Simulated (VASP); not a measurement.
Set up this calculation in VASP 6.6.1, as the native input.

- Task: single point
- Functional: PBE
- Potentials or basis: VASP PAW PBE potentials, release 64 (Te, Rh_pv)
- Cutoff: 520 eV
- k mesh: 8 × 8 × 5
- Occupations: fermi-dirac, width 0.05 eV
- Spin: no spin polarisation
- Further INCAR settings: ALGO = Normal; EDIFF = 1e-07; NBANDS = 29

The structure of TeRh lies in POSCAR:

```
TeRh
1.0
    3.9900000000      0.0000000000      0.0000000000
   -1.9950000000      3.4554413611      0.0000000000
    0.0000000000      0.0000000000      5.6600000000
Te Rh
2 2
Direct
    0.6730930000      0.3321940000      0.7490120000
    0.3287530000      0.6580110000      0.2540890000
    0.0018190000      0.0002430000      0.4951070000
   -0.0073410000     -0.0152470000     -0.0022310000
```

The cell isn't the ideal one: atoms moved at random, drawn with an rms of 0.05 Å.

The input as run:

INCAR

```
  PREC = Accurate
  ENCUT = 520
  EDIFF = 1E-7
  ISMEAR = -1
  SIGMA = 0.05
  LREAL = False
  LASPH = True
  NELM = 80
  ALGO = Normal
  ISIF = 2
  LWAVE = False
  LCHARG = False
  GGA = PE
  NBANDS = 29
```

KPOINTS

```
regular mesh
0
Gamma
  8 8 5
```

Potentials or basis: VASP PAW PBE potentials, release 64 (Te, Rh_pv).

Run with:

```sh
$ cat potpaw_PBE.64/Te/POTCAR potpaw_PBE.64/Rh_pv/POTCAR > POTCAR
$ mpirun -np 1 vasp_std > vasp.out
```

It gave:

```
Pressure               : 5.8 GPa
Largest force          : 0.310 eV/Å
Band gap on the k mesh : none (metal or under the smearing width)
```

Wall time 3.2 min on 1 thread of Intel(R) Xeon(R) 6975P-C (Granite Rapids), on a shared host, peak memory 0.41 GiB.
